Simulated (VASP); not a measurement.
# SrCu2As2 (I4/mmm) in VASP: further runs

The runs below take SrCu2As2 through single point, with PBEsol.

All numbers are computed with VASP 6.6.1; they aren't measurements. Logs are shortened: lines on timing, memory, paths and dates and some standing lists are left out, and cuts for length are marked.

### Step 1. The crystal as given

It takes space group I4/mmm (No. 139, tetragonal). Conventional cell: a = 4.129 Å, b = 4.129 Å, c = 10.676 Å, α = 90.00°, β = 90.00°, γ = 90.00°. Sr (site symmetry 4/mmm) has 8 As at 3.23 Å and 8 Cu at 3.37 Å as nearest neighbours. Around Cu (site symmetry -4m2) lie 4 As at 2.43 Å. Around As (site symmetry 4mm) lie 4 Cu at 2.43 Å and 1 As at 2.77 Å.

The cell is a database's computed one.

### Step 2. Single point, PBEsol

File INCAR:

```
PREC = Accurate
ENCUT = 520
EDIFF = 1E-6
ISMEAR = 1
SIGMA = 0.1
LREAL = False
LASPH = True
NELM = 100
ALGO = Fast
ISIF = 2
LWAVE = False
LCHARG = False
GGA = PS
NBANDS = 29
```

File KPOINTS:

```
Automatic mesh
0
Gamma
  9 9 9
```

File POSCAR:

```
SrCu2As2
1.0
   -2.0644868436      2.0644868436      5.3378003597
    2.0644868436     -2.0644868436      5.3378003597
    2.0644868436      2.0644868436     -5.3378003597
Sr Cu As
1 2 2
Direct
    0.0000000000      0.0000000000      0.0000000000
    0.2500000000      0.7500000000      0.5000000000
    0.7500000000      0.2500000000      0.5000000000
    0.6297310000      0.6297310000      0.0000000000
    0.3702690000      0.3702690000      0.0000000000
```

Potentials or basis: VASP PAW PBE potentials, release 64 (Sr_sv, Cu, As).

On the command line:

```bash
$ cat potpaw_PBE.64/Sr_sv/POTCAR potpaw_PBE.64/Cu/POTCAR potpaw_PBE.64/As/POTCAR > POTCAR
$ mpirun -np 1 vasp_std > vasp.out
```

OUTCAR:

```text
PREC = Accurate
   ENCUT = 520
   EDIFF = 1E-6
   ISMEAR = 1
   LREAL = False
   LASPH = True
   NELM = 100
   ISIF = 2
   GGA = PS

 ion  position               nearest neighbor table
   1  0.000  0.000  0.000-   4 3.23   4 3.23   4 3.23   5 3.23   4 3.23   5 3.23   5 3.23   5 3.23
                             2 3.37   3 3.37   3 3.37   2 3.37   3 3.37   2 3.37   2 3.37   3 3.37
   2  0.250  0.750  0.500-   5 2.43   4 2.43   5 2.43   4 2.43   1 3.37   1 3.37   1 3.37   1 3.37

   3  0.750  0.250  0.500-   5 2.43   4 2.43   5 2.43   4 2.43   1 3.37   1 3.37   1 3.37   1 3.37

   4  0.630  0.630  0.000-   2 2.43   3 2.43   2 2.43   3 2.43   5 2.77   1 3.23   1 3.23   1 3.23
                             1 3.23   1 3.95
   5  0.370  0.370  0.000-   2 2.43   3 2.43   2 2.43   3 2.43   4 2.77   1 3.23   1 3.23   1 3.23
                             1 3.23   1 3.95

  LATTYP: Found a body centered tetragonal cell.
 ALAT       =     4.1289736872
 C/A-ratio  =     2.5855337254

  Lattice vectors:

 A1 = (  -2.0644868436,   2.0644868436,   5.3378003597)
 A2 = (   2.0644868436,  -2.0644868436,   5.3378003597)
 A3 = (   2.0644868436,   2.0644868436,  -5.3378003597)

Analysis of symmetry for initial positions (statically):
=====================================================================
 Subroutine PRICEL returns:
 Original cell was already a primitive cell.

 Routine SETGRP: Setting up the symmetry group for a
 body centered tetragonal supercell.

 Subroutine GETGRP returns: Found 16 space group operations
 (whereof 16 operations were pure point group operations)
 out of a pool of 16 trial point group operations.

The static configuration has the point symmetry D_4h.

Analysis of symmetry for dynamics (positions and initial velocities):
=====================================================================
 Subroutine PRICEL returns:
 Original cell was already a primitive cell.

 Routine SETGRP: Setting up the symmetry group for a
 body centered tetragonal supercell.

 Subroutine GETGRP returns: Found 16 space group operations
 (whereof 16 operations were pure point group operations)
 out of a pool of 16 trial point group operations.

The dynamic configuration has the point symmetry D_4h.

 Subroutine INISYM returns: Found 16 space group operations
 (whereof 16 operations are pure point group operations),
 and found     1 'primitive' translations

----------------------------------------------------------------------------------------

                                     Primitive cell

  volume of cell :      91.0011

  direct lattice vectors                    reciprocal lattice vectors
    -2.064486844  2.064486844  5.337800360     0.000000000  0.242190936  0.093671544
     2.064486844 -2.064486844  5.337800360     0.242190936  0.000000000  0.093671544
     2.064486844  2.064486844 -5.337800360     0.242190936  0.242190936  0.000000000

  length of vectors
     6.084104251  6.084104251  6.084104251     0.259674426  0.259674426  0.342509706

  position of ions in fractional coordinates (direct lattice)
     0.000000000  0.000000000  0.000000000
     0.250000000  0.750000000  0.500000000
     0.750000000  0.250000000  0.500000000
     0.629731000  0.629731000  0.000000000
     0.370269000  0.370269000  0.000000000

  ion indices of the primitive-cell ions
   primitive index   ion index
                 1           1
                 2           2
                 3           3
                 4           4
                 5           5

----------------------------------------------------------------------------------------

 KPOINTS: Automatic mesh

Automatic generation of k-mesh.
 Grid dimensions read from file:
 generate k-points for:    9    9    9

 Generating k-lattice:

  Cartesian coordinates                     Fractional coordinates (reciprocal lattice)
     0.000000000  0.026910104  0.010407949     0.111111111 -0.000000000  0.000000000
     0.026910104  0.000000000  0.010407949    -0.000000000  0.111111111  0.000000000
     0.026910104  0.026910104  0.000000000     0.000000000  0.000000000  0.111111111

  Length of vectors
     0.028852714  0.028852714  0.038056634

  Shift w.r.t. Gamma in fractional coordinates (k-lattice)
     0.000000000  0.000000000  0.000000000

 Subroutine IBZKPT returns following result:
 ===========================================

 Found     75 irreducible k-points:

 Following reciprocal coordinates:
            Coordinates               Weight
  0.000000  0.000000  0.000000      1.000000
  0.111111  0.000000  0.000000      8.000000
  0.222222 -0.000000  0.000000      8.000000
  0.333333 -0.000000  0.000000      8.000000
  0.444444 -0.000000  0.000000      8.000000
  0.111111  0.111111  0.000000      8.000000
[... 16 lines left out ...]
 -0.333333  0.333333  0.000000      4.000000
  0.444444  0.444444  0.000000      8.000000
 [... further k-points ...]
   k-points           NKPTS =     75   k-points in BZ     NKDIM =     75   number of bands    NBANDS=     29
   number of dos      NEDOS =    301   number of ions     NIONS =      5
   total plane-waves  NPLWV = 110592
   dimension x,y,z NGX =    48 NGY =   48 NGZ =   48
   dimension x,y,z NGXF=    96 NGYF=   96 NGZF=   96
   ions per type =               1   2   2
   NGX,Y,Z   is equivalent  to a cutoff of  13.12, 13.12, 13.12 a.u.
   NGXF,Y,Z  is equivalent  to a cutoff of  26.23, 26.23, 26.23 a.u.
 SYSTEM =  unknown system
   PREC   = accura    normal or accurate (medium, high low for compatibility)
   ISTART =      0    job   : 0-new  1-cont  2-samecut
   ICHARG =      2    charge: 1-file 2-atom 10-const
   ISPIN  =      1    spin polarized calculation?
   LNONCOLLINEAR =      F non collinear calculations
   LSORBIT =      F    spin-orbit coupling
   LASPH  =      T    aspherical Exc in radial PAW
   ENCUT  =  520.0 eV  38.22 Ry    6.18 a.u.  11.31 11.31 11.31*2*pi/ulx,y,z
   NELM   =    100;   NELMIN=  2; NELMDL= -5     # of ELM steps
   EDIFF  = 0.1E-05   stopping-criterion for ELM
   LREAL  =      F    real-space projection
   EDIFFG = 0.1E-04   stopping-criterion for IOM
   NSW    =      0    number of steps for IOM
   IBRION =     -1    ionic relax: 0-MD 1-quasi-New 2-CG
   NFREE  =      0    steps in history (QN), initial steepest desc. (CG)
   ISIF   =      2    stress and relaxation
   ISYM   =      2    0-nonsym 1-usesym 2-fastsym
   POTIM  = 0.5000    time-step for ionic-motion
   TEBEG  =    0.0;   TEEND  =   0.0 temperature during run
   PSTRESS=    0.0 pullay stress
   NELECT =      42.0000    total number of electrons
   NUPDOWN=      -1.0000    fix difference up-down
   EMIN   =  10.00;   EMAX   =-10.00  energy-range for DOS
   EFERMI =   0.00;   METHOD = LEGACY
   ISMEAR =     1;   SIGMA  =   0.10  broadening in eV -4-tet -1-fermi 0-gaus
   EFERMI_NEDOS =   21; number of points for ismear=-14 and -15
   IALGO  =     68    algorithm
   IMIX   =      4    mixing-type and parameters
     AMIX     =   0.40;   BMIX     =  1.00
     AMIX_MAG =   1.60;   BMIX_MAG =  1.00
  volume/ion in A,a.u.               =      18.20       122.82
  Fermi-wavevector in a.u.,A,eV,Ry     =   1.265151  2.390789 21.777586  1.600607
  Thomas-Fermi vector in A             =   2.398419
   LORBIT       =      0    0 simple, 1 ext, 2 COOP (PROOUT), +10 PAW based schemes
   GGA     = PS    functional components
   LHFCALC =     F    Hartree Fock is set to
   AEXX    =    0.0000 exact exchange contribution
   IVDW    =     0    specifies the selected vdW correction
   LEPSILON=     F    determine dielectric tensor
   LRPA    =     F    only Hartree local field effects (RPA)
 non-spin polarized calculation
 RMM-DIIS sequential band-by-band and
 Methfessel and Paxton  Order N= 1 SIGMA  =   0.10
  energy-cutoff  :      520.00
  volume of cell :       91.00
 maximum number of plane-waves:      2465
 NGX is ok and might be reduce to    48
   NGX = 23   NGY = 23   NGZ = 23

 number of electron      41.9999998 magnetization

 Free energy of the ion-electron system (eV)
  ---------------------------------------------------
  ext. energy  EPLUGINS =         0.00000000
  ---------------------------------------------------
  free energy    TOTEN  =       -23.33286875 eV

  energy without entropy =      -23.33234967  energy(sigma->0) =      -23.33269572

 E-fermi :   5.8964     XC(G=0): -10.9102

 val. band max:        5.8747665189   @ k =   0.4444  -0.0000   0.0000
 cond. band min:       5.8965865388   @ k =   0.4444   0.2222   0.0000
 fundamental gap:      0.0218200199
 Fermi energy:         5.8964422075

 k-point     1 :       0.0000    0.0000    0.0000
  band No.  band energies     occupation
      1     -29.2817      2.00000
      2     -11.4305      2.00000
      3     -11.3409      2.00000
      4     -11.3409      2.00000
      5      -7.1024      2.00000
      6      -4.4993      2.00000
[... 21 lines left out ...]
     28      10.9950      0.00000
     29      11.8960      0.00000

 k-point     2 :       0.1111    0.0000    0.0000
  band No.  band energies     occupation
      1     -29.2805      2.00000
      2     -11.4269      2.00000
      3     -11.3772      2.00000
      4     -11.3376      2.00000
      5      -6.9946      2.00000
      6      -4.5540      2.00000
[... 21 lines left out ...]
     28      10.8923      0.00000
     29      11.7400      0.00000

 k-point     3 :       0.2222   -0.0000    0.0000
  band No.  band energies     occupation
      1     -29.2776      2.00000
      2     -11.4665      2.00000
      3     -11.4165      2.00000
      4     -11.3290      2.00000
      5      -6.7028      2.00000
      6      -4.7015      2.00000
[... 638 lines left out ...]
      5      -6.1078      2.00000
      6      -4.6368      2.00000
[... 21 lines left out ...]
     28      11.3856      0.00000
     29      13.1394      0.00000

 k-point    24 :       0.4444    0.4444    0.0000
  band No.  band energies     occupation
      1     -29.2631      2.00000
      2     -11.5167      2.00000
      3     -11.5153      2.00000
      4     -11.3643      2.00000
      5      -5.8914      2.00000
      6      -4.6974      2.00000
[... 21 lines left out ...]
     28      12.0472      0.00000
     29      12.1416      0.00000

 [... further k-points ...]

------------------------ aborting loop because EDIFF is reached ----------------------------------------

  FORCE on cell =-STRESS in cart. coord.  units (eV):
  Direction    XX          YY          ZZ          XY          YZ          ZX
  --------------------------------------------------------------------------------------
  -------------------------------------------------------------------------------------
  Total        0.9099271      0.9099271      0.9543921      0.0000000     -0.0000000      0.0000000
  in kB       16.0202993     16.0202993     16.8031560      0.0000000     -0.0000000      0.0000000
  external PRESSURE =      16.2812516 kB  Pullay stress =       0.0000000 kB

 VOLUME and BASIS-vectors are now :
 -----------------------------------------------------------------------------
  energy-cutoff  :      520.00
  volume of cell :       91.00
      direct lattice vectors                 reciprocal lattice vectors
    -2.064486844  2.064486844  5.337800360     0.000000000  0.242190936  0.093671544
     2.064486844 -2.064486844  5.337800360     0.242190936  0.000000000  0.093671544
     2.064486844  2.064486844 -5.337800360     0.242190936  0.242190936  0.000000000

 POSITION                                       TOTAL-FORCE (eV/Angst)
 -----------------------------------------------------------------------------------
      0.00000      0.00000      0.00000         0.000000      0.000000      0.000000
      2.06449      0.00000      2.66890         0.000000      0.000000      0.000000
      0.00000      2.06449      2.66890         0.000000      0.000000      0.000000
      0.00000      0.00000      6.72276        -0.000000     -0.000000     -0.185696
      0.00000      0.00000      3.95284        -0.000000     -0.000000      0.185696
 -----------------------------------------------------------------------------------
    total drift:                                0.000000     -0.000000      0.000000

  FREE ENERGIE OF THE ION-ELECTRON SYSTEM (eV)
  ---------------------------------------------------
  free  energy   TOTEN  =       -23.3328687487 eV

  energy  without entropy=      -23.3323496661  energy(sigma->0) =      -23.33269572
```

Wall time 7.8 min (1 thread of Intel Xeon 6975P-C (Granite Rapids), shared host); peak memory 0.47 GiB.

Results:

* Free energy: -23.3329 eV
* Pressure: 1.6 GPa
* Largest force: 0.186 eV/Å
* Band gap on the k mesh: none (metal or under the smearing width)

Forces in eV/Å, atoms in the order of the input:
```
Sr   0.000  0.000  0.000
Cu   0.000  0.000  0.000
Cu   0.000  0.000  0.000
As   0.000  0.000 -0.186
As   0.000  0.000  0.186
```

Levels at points of the mesh, in eV from the Fermi level:
```tsv
k point	band 18	band 19	band 20	band 21	band 22	band 23	band 24	band 25
(0.00, 0.00, 0.00)	-2.32	-2.32	0.00	0.00	0.35	2.03	2.12	2.24
```

Caveat: the PAW data sets were made with another functional, which shifts forces and pressure a little.

### Step 3. Single point, PBEsol

This run uses another cell than the first one, of 18.58 Å³/atom, 1.021 times its volume.

File INCAR:

```
PREC = Accurate
ENCUT = 520
EDIFF = 1E-6
ISMEAR = 1
SIGMA = 0.1
LREAL = F
LASPH = T
NELM = 100
ALGO = Fast
ISIF = 2
LWAVE = F
LCHARG = T
GGA = PS
LELF = T
LVHAR = T
NBANDS = 29
```

KPOINTS is that of step 2.

POSCAR: that of step 2 with these lines changed.

```diff
@@ -2,5 +2,5 @@
 1.0
-   -2.0644868436      2.0644868436      5.3378003597
-    2.0644868436     -2.0644868436      5.3378003597
-    2.0644868436      2.0644868436     -5.3378003597
+   -2.0787251338      2.0787251338      5.3746139393
+    2.0787251338     -2.0787251338      5.3746139393
+    2.0787251338      2.0787251338     -5.3746139393
 Sr Cu As
```

Potentials or basis: VASP PAW PBE potentials, release 64 (Sr_sv, Cu, As).

On the command line:

```bash
$ cat potpaw_PBE.64/Sr_sv/POTCAR potpaw_PBE.64/Cu/POTCAR potpaw_PBE.64/As/POTCAR > POTCAR
$ mpirun -np 1 vasp_std > vasp.out
```

OUTCAR:

```text
PREC = Accurate
   ENCUT = 520
   EDIFF = 1E-6
   ISMEAR = 1
   LREAL = F
   LASPH = T
   NELM = 100
   ISIF = 2
   GGA = PS

 ion  position               nearest neighbor table
   1  0.000  0.000  0.000-   4 3.25   4 3.25   4 3.25   5 3.25   4 3.25   5 3.25   5 3.25   5 3.25
                             2 3.40   3 3.40   3 3.40   2 3.40   3 3.40   2 3.40   2 3.40   3 3.40
   2  0.250  0.750  0.500-   5 2.45   4 2.45   5 2.45   4 2.45   1 3.40   1 3.40   1 3.40   1 3.40

   3  0.750  0.250  0.500-   5 2.45   4 2.45   5 2.45   4 2.45   1 3.40   1 3.40   1 3.40   1 3.40
[... 981 lines left out ...]
  -------------------------------------------------------------------------------------
  Total       -1.0029663     -1.0029663     -0.8515204      0.0000000      0.0000000      0.0000000
  in kB      -17.2979852    -17.2979852    -14.6860247      0.0000000      0.0000000      0.0000000
  external PRESSURE =     -16.4273317 kB  Pullay stress =       0.0000000 kB

 VOLUME and BASIS-vectors are now :
 -----------------------------------------------------------------------------
  energy-cutoff  :      520.00
  volume of cell :       92.90
      direct lattice vectors                 reciprocal lattice vectors
    -2.078725134  2.078725134  5.374613939     0.000000000  0.240532041  0.093029938
     2.078725134 -2.078725134  5.374613939     0.240532041  0.000000000  0.093029938
     2.078725134  2.078725134 -5.374613939     0.240532041  0.240532041  0.000000000

 POSITION                                       TOTAL-FORCE (eV/Angst)
 -----------------------------------------------------------------------------------
      0.00000      0.00000      0.00000         0.000000      0.000000     -0.000000
      2.07873      0.00000      2.68731         0.000000      0.000000     -0.000000
      0.00000      2.07873      2.68731         0.000000      0.000000     -0.000000
      0.00000      0.00000      6.76912        -0.000000     -0.000000     -0.095491
      0.00000      0.00000      3.98011         0.000000      0.000000      0.095491
 -----------------------------------------------------------------------------------
    total drift:                                0.000000     -0.000000      0.000000

  FREE ENERGIE OF THE ION-ELECTRON SYSTEM (eV)
  ---------------------------------------------------
  free  energy   TOTEN  =       -23.3411754414 eV

  energy  without entropy=      -23.3405129572  energy(sigma->0) =      -23.34095461
```

OSZICAR:

```text
N       E                     dE             d eps       ncg     rms          rms(c)
DAV:   1     0.341091063207E+03    0.34109E+03   -0.18633E+04  4350   0.173E+03
DAV:   2     0.701552206484E+01   -0.33408E+03   -0.32144E+03  4390   0.367E+02
[... 14 lines left out ...]
RMM:  17    -0.233411678959E+02   -0.14697E-04   -0.18303E-04  7366   0.469E-02    0.647E-02
RMM:  18    -0.233411598845E+02    0.80114E-05   -0.10864E-04  7582   0.451E-02    0.739E-02
RMM:  19    -0.233411585555E+02    0.13290E-05   -0.60637E-05  7080   0.323E-02    0.685E-02
RMM:  20    -0.233411692887E+02   -0.10733E-04   -0.32939E-05  6284   0.253E-02    0.753E-02
RMM:  21    -0.233411806913E+02   -0.11403E-04   -0.18602E-05  5985   0.194E-02    0.821E-02
RMM:  22    -0.233411752677E+02    0.54236E-05   -0.10285E-05  5436   0.166E-02    0.777E-02
RMM:  23    -0.233411754414E+02   -0.17367E-06   -0.61834E-06  4617   0.986E-03
   1 F= -.23341175E+02 E0= -.23340955E+02  d E =-.662484E-03
```

Run time: 6.8 min. Hardware: 1 thread of Intel Xeon 6975P-C (Granite Rapids), shared host; peak memory 0.46 GiB.

What came out:

```
Free energy            : -23.3412 eV
Pressure               : -1.6 GPa
Largest force          : 0.095 eV/Å
Band gap on the k mesh : none (metal or under the smearing width)
```

Forces on the atoms (eV/Å):
```
Sr   0.000  0.000  0.000
Cu   0.000  0.000  0.000
Cu   0.000  0.000  0.000
As   0.000  0.000 -0.095
As   0.000  0.000  0.095
```

Stress tensor (GPa, compression positive):
```
-1.73  0.00  0.00
 0.00 -1.73  0.00
 0.00  0.00 -1.47
```

Caveat: the PAW data sets were made with another functional, which shifts forces and pressure a little.
